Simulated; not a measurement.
**ScB2, one cell by several methods**

```xyz
3
Lattice="3.1500 0.0000 0.0000 -1.5750 2.7280 0.0000 0.0000 0.0000 3.5200" Properties=species:S:1:pos:R:3 pbc="T T T"
Sc    0.0000    0.0000    0.0000
B     0.0000    1.8187    1.7600
B     1.5750    0.9093    1.7600
```

Atom numbers follow the list: Sc1, B2, B3.

The cell is COD entry 1510831, as deposited and not checked against the literature; nothing was relaxed.

Spin polarisation is left out, and whether a magnetic state lies lower isn't shown here.

All numbers are computed: DFT, PBE, PAW with the program's default frozen-core files, scalar-relativistic; DFT, PBE, all-electron LAPW, scalar-relativistic.

For PAW: a Γ-centred 12×12×9 k mesh, Fermi–Dirac smearing of 0.03 eV, cutoff 420 eV, no spin polarisation. LAPW targets a basis error of 1 meV/atom. The runs share mesh, smearing and spin set-up. Plane-wave (PAW) pressures include the program's estimate of the Pulay term.

Stress and pressure are positive in compression.

Levels count from the Fermi level.

PAW results:

| quantity | PAW |
| --- | --- |
| pressure (GPa) | -0.80 |
| stress xx (GPa) | -1.23 |
| stress zz (GPa) | 0.05 |
| highest filled level at L (eV) | -1.666 |
| lowest empty level at L (eV) | 4.323 |
| highest filled level at K (eV) | -0.521 |
| lowest empty level at K (eV) | 2.978 |
| highest filled level at Γ (eV) | -0.413 |
| lowest empty level at Γ (eV) | 4.060 |

(1) What does full-potential LAPW give for the same quantities?

Answers

(1) 
```tsv
quantity	LAPW
pressure (GPa)	-0.79
stress xx (GPa)	-1.24
stress zz (GPa)	0.09
highest filled level at L (eV)	-1.665
lowest empty level at L (eV)	4.324
highest filled level at K (eV)	-0.521
lowest empty level at K (eV)	2.978
highest filled level at Γ (eV)	-0.413
lowest empty level at Γ (eV)	4.061
```

Run times: of two timed runs behind this (inputs of 3 atoms), the shorter needed 17 s of wall time and the longer 21 s, on one thread (processor not recorded). The program was a development build.
